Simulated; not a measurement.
Runs of the program on InBi. Symmetry: P4/nmm, No. 129, tetragonal system. Conventional cell: a = 4.959 Å, b = 4.959 Å, c = 4.840 Å, α = 90.00°, β = 90.00°, γ = 90.00°. Around Bi (site symmetry 4mm) lie 4 In at 3.12 Å. In (site symmetry -4m2) is surrounded by 4 Bi at 3.12 Å and 4 In at 3.51 Å.

```csv
task,level,cell,k mesh,cutoff (eV),gap on the mesh (eV),pressure (GPa),V0 of scaled cells (Å³/atom),relaxed volume (Å³/atom),B0 (GPa)
phonons,r2SCAN,as given,5 × 5 × 5,500,none,-,-,-,-
relaxation of cell and atoms,BLYP,relaxed,6 × 6 × 6,420,-,0.0,-,(a),-
equation of state,PBEsol,as given,6 × 6 × 6,420,-,-,29.25,-,(b)
equation of state,r2SCAN,as given,6 × 6 × 6,500,-,-,30.26,-,48
relaxation of cell and atoms,BLYP+D3(BJ),relaxed,6 × 6 × 6,420,none,0.0,-,30.10,-
```

Alike in all rows: potentials or basis built-in PAW; no spin polarisation; smearing fermi-dirac 0.05 eV.

Question: Estimate the missing entries.

Answer: (a) 35.92; (b) 51.

Caveats: spin-orbit coupling is left out, which moves the levels of the heavy elements; the PAW data sets come from PBE, with cores solved anew for the run's functional, which leaves a small shift of forces and pressure; the potentials were made for another functional, which shifts forces and pressure (some runs); the plane-wave basis is chosen anew once the cell has moved, so the energies of steps on either side of that aren't comparable (some runs); the cell was scaled at fixed shape and fractional positions, which overstates the stiffness of a crystal with free parameters, most of all of layers and chains (some runs); the volume moved by over 15 % (some runs); the volume moved by +21 % from the deposited cell, more than functionals usually miss (some runs).

A k mesh can miss the band edges, and the runs leave out spin-orbit coupling on Bi, In.

A gap of «none» marks a metal or a gap under the smearing width.

Not every run made on this cell is shown here.

Wall-clock times: PBEsol equation of state (4 atoms), 18 s; BLYP+D3(BJ) cell relaxation (4 atoms), 25 s; r2SCAN equation of state (4 atoms), 39 s; BLYP cell relaxation (4 atoms), 57 s; r2SCAN phonon run, 6.8 min. They ran on 2 threads of various AMD EPYC, Arm Neoverse and Intel Xeon processors. Launch command of the longest: `dft run input.yaml --threads 2 --pin off --max-ram 5120MiB --backend cpu --events-out ev --progress --plain --runs-dir out`. The times give a sense of scale, and aren't a controlled comparison. The hosts were shared with other jobs. The program was a development build.
